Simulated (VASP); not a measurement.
# ZrSe2 (P-3m1) in VASP: a series of runs

The runs below take ZrSe2 through band structure, with PBE, LDA.

Everything below comes from runs of VASP 6.6.1. Logs are shortened: lines on timing, memory, paths and dates and some standing lists are left out, and cuts for length are marked.

## 1. The crystal as given

It takes space group P-3m1 (No. 164, trigonal). Conventional cell: a = 3.798 Å, b = 3.798 Å, c = 6.192 Å, α = 90.00°, β = 90.00°, γ = 120.00°. Around Zr (site symmetry -3m) lie 6 Se at 2.68 Å. Around Se (site symmetry 3m) lie 3 Zr at 2.68 Å.

## 2. Band structure, PBE, spin-orbit coupling, no magnetisation

File INCAR:

```
PREC     = Accurate       # precision mode
ENCUT    = 520            # plane-wave cutoff, eV
EDIFF    = 1E-6           # SCF threshold, eV
ISMEAR   = 0              # smearing method
SIGMA    = 0.02           # smearing width, eV
LREAL    = False          # projectors in reciprocal space
LASPH    = True           # aspherical terms in the spheres
NELM     = 100            # most SCF steps
ALGO     = Fast           # electronic algorithm
ISIF     = 2              # what is computed and relaxed
LWAVE    = False          # write WAVECAR
LCHARG   = False          # write CHGCAR
MAGMOM   = 0 0 0 0 0 0 0 0 0 # initial moments
LORBIT   = 11             # projections on sites
LSORBIT  = True           # spin-orbit coupling
GGA_COMPAT= False        
LMAXMIX  = 4              # l up to which the mixer works
GGA      = PE             # functional
NBANDS   = 37             # bands
KPAR     = 2
```

File KPOINTS:

```
regular mesh
0
Gamma
  6 6 4
```

File POSCAR:

```
ZrSe2
1.0
    3.7980000000      0.0000000000      0.0000000000
   -1.8990000000      3.2891644836      0.0000000000
    0.0000000000      0.0000000000      6.1920000000
Zr Se
1 2
Direct
    0.0000000000      0.0000000000      0.0000000000
    0.6666666667      0.3333333333      0.7500000000
    0.3333333333      0.6666666667      0.2500000000
```

File KPOINTS_OPT:

```
path GMKGALHA,LM,KH
20
line-mode
reciprocal
 0.0000000000  0.0000000000  0.0000000000  G
 0.5000000000  0.0000000000  0.0000000000  M

 0.5000000000  0.0000000000  0.0000000000  M
 0.3333333333  0.3333333333  0.0000000000  K

 0.3333333333  0.3333333333  0.0000000000  K
 0.0000000000  0.0000000000  0.0000000000  G

 0.0000000000  0.0000000000  0.0000000000  G
 0.0000000000  0.0000000000  0.5000000000  A

 0.0000000000  0.0000000000  0.5000000000  A
 0.5000000000  0.0000000000  0.5000000000  L

 0.5000000000  0.0000000000  0.5000000000  L
 0.3333333333  0.3333333333  0.5000000000  H

 0.3333333333  0.3333333333  0.5000000000  H
 0.0000000000  0.0000000000  0.5000000000  A

 0.5000000000  0.0000000000  0.5000000000  L
 0.5000000000  0.0000000000  0.0000000000  M

 0.3333333333  0.3333333333  0.0000000000  K
 0.3333333333  0.3333333333  0.5000000000  H
```

Potentials or basis: VASP PAW PBE potentials, release 64 (Zr_sv, Se).

Run with:

```
$ cat potpaw_PBE.64/Zr_sv/POTCAR potpaw_PBE.64/Se/POTCAR > POTCAR
$ mpirun -np 2 vasp_ncl > vasp.out
```

OUTCAR:

```text
PREC = Accurate
   ENCUT = 520
   EDIFF = 1E-6
   ISMEAR = 0
   LREAL = False
   LASPH = True
   NELM = 100
   ISIF = 2
   LORBIT = 11
   LSORBIT = True
   GGA = PE

 ion  position               nearest neighbor table
   1  0.000  0.000  0.000-   2 2.68   3 2.68   2 2.68   3 2.68   2 2.68   3 2.68
   2  0.667  0.333  0.750-   1 2.68   1 2.68   1 2.68
   3  0.333  0.667  0.250-   1 2.68   1 2.68   1 2.68

  LATTYP: Found a hexagonal cell.
 ALAT       =     3.7980000000
 C/A-ratio  =     1.6303317536

  Lattice vectors:

 A1 = (   3.7980000000,   0.0000000000,   0.0000000000)
 A2 = (  -1.8990000000,   3.2891644836,   0.0000000000)
 A3 = (   0.0000000000,   0.0000000000,   6.1920000000)

Analysis of symmetry for initial positions (statically):
=====================================================================
 Subroutine PRICEL returns:
 Original cell was already a primitive cell.

 Routine SETGRP: Setting up the symmetry group for a
 hexagonal supercell.

 Subroutine GETGRP returns: Found 12 space group operations
 (whereof 12 operations were pure point group operations)
 out of a pool of 24 trial point group operations.

The static configuration has the point symmetry D_3d.

Analysis of symmetry for dynamics (positions and initial velocities):
=====================================================================
 Subroutine PRICEL returns:
 Original cell was already a primitive cell.

 Routine SETGRP: Setting up the symmetry group for a
 hexagonal supercell.

 Subroutine GETGRP returns: Found 12 space group operations
 (whereof 12 operations were pure point group operations)
 out of a pool of 24 trial point group operations.

The dynamic configuration has the point symmetry D_3d.

Analysis of structural, dynamic, and magnetic symmetry:
=====================================================================
 Subroutine PRICEL returns:
 Original cell was already a primitive cell.

 Routine SETGRP: Setting up the symmetry group for a
 hexagonal supercell.

 Subroutine GETGRP returns: Found 12 space group operations
 (whereof 12 operations were pure point group operations)
[... 1107 lines left out ...]
  -------------------------------------------------------------------------------------
  Total        0.7825988      0.7825988      1.5044952     -0.0000000      0.0000000      0.0000000
  in kB       16.2098224     16.2098224     31.1623284     -0.0000000      0.0000000      0.0000000
  external PRESSURE =      21.1939911 kB  Pullay stress =       0.0000000 kB

 VOLUME and BASIS-vectors are now :
 -----------------------------------------------------------------------------
  energy-cutoff  :      520.00
  volume of cell :       77.35
      direct lattice vectors                 reciprocal lattice vectors
     3.798000000  0.000000000  0.000000000     0.263296472  0.152014289  0.000000000
    -1.899000000  3.289164484  0.000000000     0.000000000  0.304028578  0.000000000
     0.000000000  0.000000000  6.192000000     0.000000000  0.000000000  0.161498708

 POSITION                                       TOTAL-FORCE (eV/Angst)
 -----------------------------------------------------------------------------------
      0.00000      0.00000      0.00000         0.000000      0.000000      0.000000
      1.89900      1.09639      4.64400        -0.000000     -0.000000     -0.293254
     -0.00000      2.19278      1.54800        -0.000000      0.000000      0.293254
 -----------------------------------------------------------------------------------
    total drift:                               -0.000000     -0.000000     -0.000000

  FREE ENERGIE OF THE ION-ELECTRON SYSTEM (eV)
  ---------------------------------------------------
  free  energy   TOTEN  =       -19.6610279170 eV

  energy  without entropy=      -19.6610279170  energy(sigma->0) =      -19.66102792

 Spin-Orbit-Coupling matrix elements

 Ion:    1  E_soc:     -0.1419562
 l=   1
     0.0000000    -0.0226021    -0.0226139
    -0.0226021     0.0000000    -0.0226021
    -0.0226139    -0.0226021     0.0000000
 l=   2
     0.0000000    -0.0002742     0.0000000    -0.0002742    -0.0006629
    -0.0002742     0.0000000    -0.0005020    -0.0003962    -0.0002742
     0.0000000    -0.0005020     0.0000000    -0.0005020     0.0000000
    -0.0002742    -0.0003962    -0.0005020     0.0000000    -0.0002742
    -0.0006629    -0.0002742     0.0000000    -0.0002742     0.0000000
 l=   3
     0.0000000     0.0000000     0.0000000     0.0000000     0.0000000     0.0000000     0.0000000
     0.0000000     0.0000000     0.0000000     0.0000000     0.0000000     0.0000000     0.0000000
     0.0000000     0.0000000     0.0000000     0.0000000     0.0000000     0.0000000     0.0000000
     0.0000000     0.0000000     0.0000000     0.0000000     0.0000000     0.0000000     0.0000000
[... 29 lines left out ...]
 l=   2
     0.0000000     0.0000009     0.0000000     0.0000009     0.0000019
     0.0000009     0.0000000     0.0000044     0.0000044     0.0000009
     0.0000000     0.0000044     0.0000000     0.0000044     0.0000000
     0.0000009     0.0000044     0.0000044     0.0000000     0.0000009
     0.0000019     0.0000009     0.0000000     0.0000009     0.0000000
 l=   3
     0.0000000     0.0000000     0.0000000     0.0000000     0.0000000     0.0000000     0.0000000
     0.0000000     0.0000000     0.0000000     0.0000000     0.0000000     0.0000000     0.0000000
     0.0000000     0.0000000     0.0000000     0.0000000     0.0000000     0.0000000     0.0000000
     0.0000000     0.0000000     0.0000000     0.0000000     0.0000000     0.0000000     0.0000000
     0.0000000     0.0000000     0.0000000     0.0000000     0.0000000     0.0000000     0.0000000
     0.0000000     0.0000000     0.0000000     0.0000000     0.0000000     0.0000000     0.0000000
     0.0000000     0.0000000     0.0000000     0.0000000     0.0000000     0.0000000     0.0000000

 total charge

# of ion       s       p       d       tot
------------------------------------------
    1        2.169   6.010   1.464   9.643
    2        1.461   2.410   0.028   3.900
    3        1.461   2.410   0.028   3.900
--------------------------------------------------
tot          5.091  10.831   1.520  17.442

 magnetization (x)

# of ion       s       p       d       tot
------------------------------------------
    1        0.000   0.000   0.000   0.000
    2        0.000  -0.000   0.000  -0.000
    3        0.000  -0.000   0.000  -0.000
--------------------------------------------------
tot          0.000  -0.000   0.000  -0.000

 magnetization (y)

# of ion       s       p       d       tot
------------------------------------------
    1        0.000   0.000   0.000   0.000
    2        0.000   0.000   0.000   0.000
    3        0.000   0.000   0.000   0.000
--------------------------------------------------
tot          0.000   0.000   0.000   0.000

 magnetization (z)

# of ion       s       p       d       tot
------------------------------------------
    1        0.000   0.000  -0.000   0.000
    2        0.000   0.000   0.000   0.000
    3        0.000   0.000   0.000   0.000
--------------------------------------------------
tot          0.000   0.000  -0.000   0.000
```

stdout:

```text
POSCAR found type information on POSCAR ZrSe
 POSCAR found :  2 types and       3 ions
 scaLAPACK will be used
 LDA part: xc-table for (Slater+PW92), standard interpolation
 POSCAR, INCAR and KPOINTS ok, starting setup
 FFT: planning ... GRIDC
 FFT: planning ... GRID_SOFT
 FFT: planning ... GRID
 WAVECAR not read
 entering main loop
WARNING in EDDRMM: call to ZHEGV failed, returncode =   8  4     16
WARNING in EDDRMM: call to ZHEGV failed, returncode =   6  3     27
 Start KPOINTS_OPT (optional k-point list driver)
k-point batch [1-24\180]
k-point batch [25-48\180]
k-point batch [49-72\180]
k-point batch [73-96\180]
k-point batch [97-120\180]
k-point batch [121-144\180]
k-point batch [145-168\180]
k-point batch [169-180\180]
```

It took 4.6 min on 2 MPI ranks of AMD EPYC 9R14 (Zen 4), shared host; peak memory 0.41 GiB.

What came out:

- Free energy: -19.6610 eV
- Pressure: 2.1 GPa
- Largest force: 0.293 eV/Å
- Valence electrons inside the program's atomic spheres: Zr 9.64; Se 3.90

Forces on the atoms (eV/Å):
```
Zr   0.000  0.000  0.000
Se   0.000  0.000 -0.293
Se   0.000  0.000  0.293
```

Caveat: this functional lacks dispersion, which binds the layers, so the pressure and a relaxed spacing across them are unreliable.

(Continued in part 2 of 2.)
